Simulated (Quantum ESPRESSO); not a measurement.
## SrNi2As2: equation of state with PBE

The system is SrNi2As2.

```
Sr As Ni
1.0
    -2.03663    2.03663    5.49560
     2.03663   -2.03663    5.49560
     2.03663    2.03663   -5.49560
Sr As Ni
1 2 2
Direct
  0.00000 0.00000 0.00000
  0.35473 0.35473 0.00000
  0.64527 0.64527 0.00000
  0.25000 0.75000 0.50000
  0.75000 0.25000 0.50000
```

The cell is a database's computed one.

```
Program             : Quantum ESPRESSO 7.5
Task                : equation of state
Functional          : PBE
Potentials or basis : GBRV 1.5 PBE
Cutoff              : 612 eV
Density cutoff      : 4898 eV
k mesh              : 6 × 6 × 6
Occupations         : fermi-dirac, width 0.05 eV
Spin                : collinear spin, ferromagnetic start
Starting moments    : [0.0, 0.0, 0.0, 1.0, 1.0] μB
Mixing beta         : 0.3
Most SCF iterations : 120
SCF threshold       : 1e-09 Ry
```

```
Equilibrium volume                        : 18.85 Å³/atom
Bulk modulus at fixed shape and positions : 89 GPa
Pressure derivative of the bulk modulus   : 4.5
```

Energy against volume, from the lowest point:
```csv
volume (Å³/atom),energy (meV/atom)
17.142,50.54
17.507,29.96
17.871,15.18
18.236,5.60
18.601,0.69
18.965,0.00
19.330,3.07
```

All runs of the series together: 39 min on 2 threads of Arm Neoverse V1 (shared host).

Caveat: the k mesh is coarse (spacing up to 0.36 Å⁻¹), so the values aren't converged; the cell was scaled at fixed shape and fractional positions, which overstates the stiffness of a crystal with free parameters, most of all of layers and chains.
